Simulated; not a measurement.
## AlGaP2 (P-4m2) under strain

AlGaP2 (P-4m2) from a database structure, relaxed with r2SCAN in a PAW code. Space group P-4m2 (No. 115), tetragonal; a = 3.868 Å, c = 5.459 Å in the conventional setting, 20.42 Å³ an atom. Al has 4 P at 2.37 Å; Ga has 4 P at 2.37 Å; P has 2 Al at 2.37 Å and 2 Ga at 2.37 Å.

The axes x, y and z are those of this cell:
```
Al Ga P
1.0
     3.86789    0.00000    0.00000
     0.00000    3.86789    0.00000
     0.00000    0.00000    5.45871
Al Ga P
1 1 2
Direct
  0.50000 0.50000 0.50000
  0.00000 0.00000 0.00000
  0.00000 0.50000 0.25019
  0.50000 0.00000 0.74981
```

Unstrained: With PBE the valence top lies at Γ and the conduction bottom at Γ–M (0.93 of the way from Γ), 1.604 eV higher; the smallest vertical gap, at Γ–Z (0.10 of the way from Γ), is 1.681 eV. r2SCAN gives an indirect gap of 1.887 eV, from Γ to Γ–M (0.93 of the way from Γ); the least direct gap is 1.978 eV at Γ. With HSE06 the valence top lies at Γ and the conduction bottom at Γ–M (0.93 of the way from Γ), 2.291 eV higher; the smallest vertical gap, at Γ, is 2.354 eV. Meshes: PBE 6×6×6, r2SCAN 6×6×6, HSE06 4×4×4. Strains are changes of length per length. After each strain the atoms were relaxed again with r2SCAN within the symmetry that the strain leaves, so tilts or polar shifts that break it weren't tested; points keep the names that they have in the unstrained zone. No spin polarisation and no zero-point or thermal motion.

Changes of the least gap in eV (an overlap counts as a negative gap):
```
                                                       strain  volume change (%)  space group     PBE  r2SCAN   HSE06  energy rise, r2SCAN (meV/atom)
                                     uniaxial +4.16 % along x               +4.2         Pmm2  -0.297  -0.274  -0.250                            17.6
epitaxial +4.82 % in the xy plane, free normal strain -4.64 %               +4.8        P-4m2  -0.561  -0.596  -0.595                            38.7
```

Uniaxial +4.16 % along x, other directions held. HSE06: the gap goes from 2.291 to 2.041 eV (-0.250 eV); it turns from indirect (Γ → Γ–M (0.93)) to direct (Γ); with r2SCAN the top three valence levels at Γ, grouped 2+1 from the top over 37 meV, become 1+1+1 over 270 meV. Stress change with r2SCAN, compression positive: xx -6.45, yy -1.13, zz -2.38 GPa.

Epitaxial +4.82 % in the xy plane, free normal strain -4.64 %. HSE06: the gap goes from 2.291 to 1.696 eV (-0.595 eV); the edges go from Γ → Γ–M (0.93) to Γ → Γ–Z (0.25); with r2SCAN the top three valence levels at Γ, grouped 2+1 from the top over 37 meV, become 1+2 over 371 meV. Stress change with r2SCAN, compression positive: xx -6.01, yy -6.01, zz +0.01 GPa.

Where an edge lies off the special points, it is a point of the mesh or the k point where a search put PBE's edge or least direct gap, reused for the other functionals, whose own edges may lie a little apart.

The meshes of the hybrids are coarse, so their gaps aren't converged to the digits shown.

The splittings at Γ are without spin-orbit coupling, which regroups them where it is of like size.

Wall time of the runs with 4 atoms in the input: PBE single point (3 runs), 1.8 to 7 s each; r2SCAN single point (3 runs), 3.1 to 14 s each; HSE06 single point (3 runs), 25 to 84 s each. They ran on 4 threads of Arm Neoverse N1 or Intel Xeon Platinum 8488C (Sapphire Rapids). Launch command of the longest: `dft run input.yaml --threads 4 --pin off --max-ram 3686MiB --backend cpu --events-out ev --progress --plain --runs-dir out`. Each time covers all that its run computed. The hosts were shared, so the times are rough. The program was a development build.
